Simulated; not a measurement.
## HgPd: the change of energy less free atoms and pressure with volume scale

Periodic Kohn-Sham DFT of a crystal at fixed atoms, scaled to volume_scale times the given cell; pressure positive in compression, energy less spherical unpolarised free atoms, largest_vzz the field gradient of largest size among the nuclei. The results are calculated, by an electronic-structure code.

The cell before it is scaled or strained (space group P4/mmm, No. 123):
```
CELL_PARAMETERS angstrom
3.03000 0.00000 0.00000
0.00000 3.03000 0.00000
0.00000 0.00000 3.69200
ATOMIC_POSITIONS crystal
Hg 0.00000 0.00000 0.00000
Pd 0.50000 0.50000 0.50000
```

Settings of every row: method all-electron LAPW; functional PBE; relativity scalar; k mesh 11x11x9; filling fermi-dirac; smearing width 0.05 eV; basis error target 0.5 meV/atom; nucleus gaussian.

Atom start moment: 0 on all atoms.

Limits: no spin-orbit coupling on heavy atoms.

| row | volume scale | V (Å³/atom) | energy less free atoms (eV/atom) | pressure (GPa) |
| --- | --- | --- | --- | --- |
| 1 | 0.96 | 16.27 | -2.0522 | 15.586 |
| 2 | 0.98 | 16.609 | ? | ? |
| 3 | 1 | 16.947 | -2.1019 | 8.232 |
| 4 | 1.02 | 17.287 | -2.116 | 5.201 |
| 5 | 1.04 | 17.626 | -2.1241 | 2.534 |

Question: what energy less free atoms and pressure should row 2 give?

Worked fit of energy less free atoms. Take u = (V_r/V)^(2/3) − 1 with V_r = 17.117 Å³ an atom, which is twice the finite (Eulerian) strain; such expansions in the strain, on which the Birch-Murnaghan equation of state is built, carry the rest volume and the bulk modulus. The shown rows have u = 0.03441, 0.00668, -0.00657, -0.01935. Least squares give energy less free atoms = −2.10979 + 1.0745 × u + 17.398 × u² eV/atom; a straight line predicts inner rows, each left out in turn, worse (root mean square 0.0077 against 0.00019 eV/atom). The rows lie off it by 0.0000, -0.0001, 0.0001, 0.0000. The withheld row has u = 0.02029, so the fit gives −2.10979 + 1.0745 × (0.02029) + 17.398 × (0.02029)² = -2.0808 eV/atom.

The calculation gave -2.0809 eV/atom. The fit lies 0.0001 eV/atom (0.14 % of the column's range) above it, one unit of the last digit.

Worked fit of pressure. Take u = (V_r/V)^(2/3) − 1 with V_r = 17.117 Å³ an atom, which is twice the finite (Eulerian) strain; such expansions in the strain, on which the Birch-Murnaghan equation of state is built, carry the rest volume and the bulk modulus. The shown rows have u = 0.03441, 0.00668, -0.00657, -0.01935. Least squares give pressure = 6.6651 + 229.838 × u + 853.95 × u² GPa; a straight line predicts inner rows, each left out in turn, worse (root mean square 0.38 against 0.018 GPa). The rows lie off it by 0.001, -0.007, 0.009, -0.003 (root mean square 0.0059 GPa). The withheld row has u = 0.02029, so the fit gives 6.6651 + 229.838 × (0.02029) + 853.95 × (0.02029)² = 11.680 GPa.

The calculation gave 11.675 GPa. The fit lies 0.005 GPa (0.038 % of the column's range) above it; its largest miss of a shown row is 0.009 GPa.

Timing: 5 timed runs behind this (inputs of 2 atoms) took 45 to 94 s of wall time each (median 54 s), on one thread (processor not recorded). Launch command: `dft run input.yaml --threads 1 --pin off --max-ram 2048MiB --backend cpu --events-out ev --progress --plain --runs-dir out`. The program was a development build.
